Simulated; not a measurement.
**TaRu: one crystal by all-electron and frozen-core methods**

Aim: solve TaRu at one geometry with LAPW, all electrons, PAW on the default files and datasets made for this crystal, and see where they agree.

Program: an electronic-structure code. Level of theory: DFT PBE, scalar-relativistic. These are calculated values, not measurements.

## 1. The starting structure

Symmetry: Pm-3m, No. 221, cubic system. Conventional cell: a = 3.187 Å, b = 3.187 Å, c = 3.187 Å, α = 90.00°, β = 90.00°, γ = 90.00°. Ta (site symmetry m-3m) has 8 Ru at 2.76 Å as nearest neighbours. Ru (site symmetry m-3m) has 8 Ta at 2.76 Å as nearest neighbours.

Coordinates:

```cif
data_structure
_symmetry_space_group_name_H-M 'Pm-3m'
_symmetry_Int_Tables_number 221
_cell_length_a 3.1870
_cell_length_b 3.1870
_cell_length_c 3.1870
_cell_angle_alpha 90.000
_cell_angle_beta 90.000
_cell_angle_gamma 90.000
_cell_volume 32.37
loop_
_atom_site_label
_atom_site_type_symbol
_atom_site_symmetry_multiplicity
_atom_site_Wyckoff_symbol
_atom_site_fract_x
_atom_site_fract_y
_atom_site_fract_z
_atom_site_occupancy
Ta1 Ta 1 b 0.50000 0.50000 0.50000 1
Ru1 Ru 1 a 0.00000 0.00000 0.00000 1
```

The file gives the conventional cell by its symmetry; the runs use the cell typed in the input.

The cell is a deposited one (Crystallography Open Database entry 1537690); the temperature and pressure of the measurement aren't taken into account, and nothing was relaxed.

Atoms are numbered in the order of the input: Ta1, Ru2.

## 2. LAPW, all electrons

File input.yaml:

```yaml
crystal:
  lattice:
    - [3.187, 0.0, 0.0]
    - [0.0, 3.187, 0.0]
    - [0.0, 0.0, 3.187]
  atoms:
    - { symbol: Ta, position: [0.5, 0.5, 0.5] }
    - { symbol: Ru, position: [0.0, 0.0, 0.0] }
kpoints:
  mp_grid: { grid: [13, 13, 13] }
  band_path:
    path:
      - [0.0, 0.0, 0.0]
      - [0.0, 0.5, 0.0]
      - [0.5, 0.5, 0.0]
      - [0.0, 0.0, 0.0]
      - [0.5, 0.5, 0.5]
      - [0.0, 0.5, 0.0]
      - [0.5, 0.5, 0.5]
      - [0.5, 0.5, 0.0]
    npoints: 8
scf:
  occupations: { method: fermi_dirac, width: 0.03 }
hamiltonian:
  xc: pbe
  pseudopotentials: { kind: all_electron, lapw: { basis_error: 0.00025 } }
output:
  forces: true
  stress: true
  eigenvalues: true
  populations: true
  dos: { projected: true, de: 0.2, e_range: [-14, 8] }
```

## 3. PAW on the default files

input.yaml, as its differences from that of step 2:

```diff
@@ -25,3 +25,3 @@
   xc: pbe
-  pseudopotentials: { kind: all_electron, lapw: { basis_error: 0.00025 } }
+  pseudopotentials: { kind: paw }
 output:
@@ -30,3 +30,5 @@
   eigenvalues: true
+  efg: { contact_densities: true }
   populations: true
+  bader: true
   dos: { projected: true, de: 0.2, e_range: [-14, 8] }
```

## 4. Datasets made for this crystal

input.yaml, as its differences from that of step 3:

```diff
@@ -25,3 +25,3 @@
   xc: pbe
-  pseudopotentials: { kind: paw }
+  pseudopotentials: { kind: all_electron, datasets: crystal }
 output:
@@ -31,4 +31 @@
   efg: { contact_densities: true }
-  populations: true
-  bader: true
-  dos: { projected: true, de: 0.2, e_range: [-14, 8] }
```

(Steps that only read results are left out.)

What does the calculation give? Wanted: pressure; gap; Bader charges.

The runs gave:

| quantity | value |
| --- | --- |
| pressure | LAPW -3.10, PAW -3.21, crystal datasets -3.10 GPa |
| gap (LAPW) | none |
| Bader charges (PAW) | Ta1 +1.09, Ru2 -1.09 e |

At this geometry the cell is under tension of 3.1 GPa, so it would shrink if let go. With 75 electrons in the bands of a cell, and no spin, a band must be partly filled: it is a metal at this level. Within 0.3 eV of the Fermi level the largest projected share is Ru 4d (50 %). The projection holds only the free atom's occupied shells (Ta 6s, Ta 5d, Ru 5s, Ru 4d in this range). PAW lies -0.11 GPa from LAPW in pressure. LAPW took about 2.3 times as long as PAW (45 s against 19 s, on a shared host and with the outputs that each input asks for). Spin-orbit coupling is left out, though the cell holds Ta; in elements this heavy it can shift bands and gaps by tenths of an eV.
